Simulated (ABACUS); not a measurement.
Crystal: CuO (Tenorite).

```
Cu O
1.0
     2.34185   -1.71130    0.00000
     2.34185    1.71130    0.00000
    -0.85003    0.00000    5.05787
Cu O
2 2
Direct
  0.50000 0.00000 0.50000
  0.00000 0.50000 0.00000
  0.41840 0.58160 0.75000
  0.58160 0.41840 0.25000
```

| Property | Result |
| --- | --- |
| Program | ABACUS 3.10.1 |
| Task | relaxation of cell and atoms |
| Functional | PBE |
| Potentials or basis | PseudoDojo NC SR 0.4.1 PBE standard |
| Cutoff | 1252 eV |
| Density cutoff | 5007 eV |
| Basis | plane waves |
| k mesh | 7 × 7 × 4 |
| Occupations | fermi-dirac, width 0.05 eV |
| Spin | no spin polarisation |

At the start: pressure 5.5 GPa; volume 10.13 Å³/atom.

Problem. How do energy, volume and symmetry change on relaxing?

Solution. Over 25 steps the energy falls by 39.3 meV/atom and the volume is 10.89 Å³/atom (+7.4 %); space group C2/c (No. 15, to 0.05 Å).

The path:
| step | energy change (eV) | largest force (eV/Å) | pressure (GPa) | volume (Å³) |
| --- | --- | --- | --- | --- |
| 1 | 0.0000 | 0.2927 | 5.52 | 40.54 |
| 2 | -0.0290 | 0.3596 | -2.84 | 42.70 |
| 3 | -0.0320 | 0.3426 | -1.05 | 42.18 |
| 4 | -0.0537 | 0.2688 | -0.73 | 42.37 |
| 5 | -0.0881 | 0.0031 | 0.16 | 42.94 |
| 6 | -0.1031 | 0.0296 | -0.02 | 43.09 |
| 7 | -0.1310 | 0.1012 | -0.68 | 43.51 |
| 8 | -0.1334 | 0.1294 | -1.21 | 43.67 |
| 9 | -0.1425 | 0.0946 | 1.23 | 43.09 |
| 10 | -0.1426 | 0.0898 | 1.58 | 43.01 |
| 11 | -0.1477 | 0.0786 | -0.74 | 43.51 |
| 12 | -0.1481 | 0.0811 | -0.23 | 43.41 |
| 13 | -0.1517 | 0.0519 | -0.05 | 43.43 |
| 14 | -0.1560 | 0.0297 | 0.26 | 43.47 |
| 15 | -0.1566 | 0.0191 | -0.68 | 43.73 |
| 16 | -0.1568 | 0.0030 | -0.40 | 43.64 |
| 17 | -0.1565 | 0.0233 | 0.77 | 43.39 |
| 18 | -0.1571 | 0.0102 | 0.08 | 43.54 |
| 19 | -0.1572 | 0.0106 | -0.03 | 43.56 |
| 20 | -0.1573 | 0.0122 | -0.07 | 43.58 |
| 21 | -0.1573 | 0.0004 | 0.21 | 43.51 |
| 22 | -0.1573 | 0.0051 | 0.07 | 43.54 |
| 23 | -0.1573 | 0.0030 | -0.07 | 43.57 |
| 24 | -0.1573 | 0.0017 | 0.00 | 43.55 |
| 25 | -0.1574 | 0.0019 | 0.00 | 43.55 |

Final structure:
```xyz
4
Lattice="2.2407 -1.8777 0.1278 2.2407 1.8777 0.1278 -0.5316 0.0000 5.1455" Properties=species:S:1:pos:R:3 pbc="T T T"
Cu    3.0953    0.9389    2.7644
Cu    1.1204    0.9389    0.0639
O     1.8420    0.0522    3.9869
O     2.1078   -0.0522    1.4142
```

Caveat: the run has no spin polarisation.

The PBE cell relaxation behind this (4 atoms in its input) took 9.1 min on 4 MPI ranks of Intel Xeon Platinum 8488C (Sapphire Rapids). Command: `OMP_NUM_THREADS=1 mpirun -np 4 abacus > log`. The host was shared, so the time is rough.
